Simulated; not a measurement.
Level of theory: DFT PBE, scalar-relativistic, plane waves, PAW. Settings: cutoff 420 eV, Γ-centred meshes no coarser than 0.19 Å⁻¹ for metals and 0.3 Å⁻¹ for insulators (2π included), Gaussian smearing.

These are static lattice energies at zero pressure. Larger cells and other orderings weren't all tried, so the list isn't exhaustive. The k mesh leaves about 4 meV/atom of noise in metals. No dispersion correction is applied, so the spacing between layers, chains or molecules is poorly fixed, and with it the volume and density (Te2Rh I4/mmm). Spin–orbit coupling is left out. No run is spin-polarised.

(1) Which of these relaxed structures of Te₂Rh is the lowest in energy?
A.

```cif
data_structure
_symmetry_space_group_name_H-M 'P-3m1'
_symmetry_Int_Tables_number 164
_cell_length_a 3.9638
_cell_length_b 3.9638
_cell_length_c 5.5014
_cell_angle_alpha 90.000
_cell_angle_beta 90.000
_cell_angle_gamma 120.000
_cell_volume 74.86
loop_
_atom_site_label
_atom_site_type_symbol
_atom_site_symmetry_multiplicity
_atom_site_Wyckoff_symbol
_atom_site_fract_x
_atom_site_fract_y
_atom_site_fract_z
_atom_site_occupancy
Te1 Te 2 d 0.33333 0.66667 0.24928 1
Rh1 Rh 1 a 0.00000 0.00000 0.00000 1
```

B.

```cif
data_structure
_symmetry_space_group_name_H-M 'Pa-3'
_symmetry_Int_Tables_number 205
_cell_length_a 6.5298
_cell_length_b 6.5298
_cell_length_c 6.5298
_cell_angle_alpha 90.000
_cell_angle_beta 90.000
_cell_angle_gamma 90.000
_cell_volume 278.41
loop_
_atom_site_label
_atom_site_type_symbol
_atom_site_symmetry_multiplicity
_atom_site_Wyckoff_symbol
_atom_site_fract_x
_atom_site_fract_y
_atom_site_fract_z
_atom_site_occupancy
Te1 Te 8 c 0.36840 0.36840 0.36840 1
Rh1 Rh 4 a 0.00000 0.00000 0.00000 1
```

C.

```cif
data_structure
_symmetry_space_group_name_H-M 'P4_2/mnm'
_symmetry_Int_Tables_number 136
_cell_length_a 6.1178
_cell_length_b 6.1178
_cell_length_c 4.1748
_cell_angle_alpha 90.000
_cell_angle_beta 90.000
_cell_angle_gamma 90.000
_cell_volume 156.25
loop_
_atom_site_label
_atom_site_type_symbol
_atom_site_symmetry_multiplicity
_atom_site_Wyckoff_symbol
_atom_site_fract_x
_atom_site_fract_y
_atom_site_fract_z
_atom_site_occupancy
Te1 Te 4 f 0.30608 0.30608 0.00000 1
Rh1 Rh 2 a 0.00000 0.00000 0.00000 1
```

D.

```cif
data_structure
_symmetry_space_group_name_H-M 'I4/mmm'
_symmetry_Int_Tables_number 139
_cell_length_a 3.2379
_cell_length_b 3.2379
_cell_length_c 13.7938
_cell_angle_alpha 90.000
_cell_angle_beta 90.000
_cell_angle_gamma 90.000
_cell_volume 144.61
loop_
_atom_site_label
_atom_site_type_symbol
_atom_site_symmetry_multiplicity
_atom_site_Wyckoff_symbol
_atom_site_fract_x
_atom_site_fract_y
_atom_site_fract_z
_atom_site_occupancy
Te1 Te 4 e 0.50000 0.50000 0.12490 1
Rh1 Rh 2 a 0.00000 0.00000 0.00000 1
```

## Answers

(1) B. The Pa-3 (No. 205) one; the nearest of the others lies 9 meV/atom higher.

Timing: 6 of the runs behind this (PBE cell relaxation) took 10 s to 5.6 min of wall time each (median 2 min), on one thread of Arm Neoverse V2 or Intel Xeon Platinum 8488C (Sapphire Rapids), where recorded. Launch command of the longest: `dft run input.yaml --threads 1 --pin off --max-ram 2560MiB --backend cpu --events-out ev --progress --plain --runs-dir out`. Some hosts were shared with other jobs. The program was a development build.
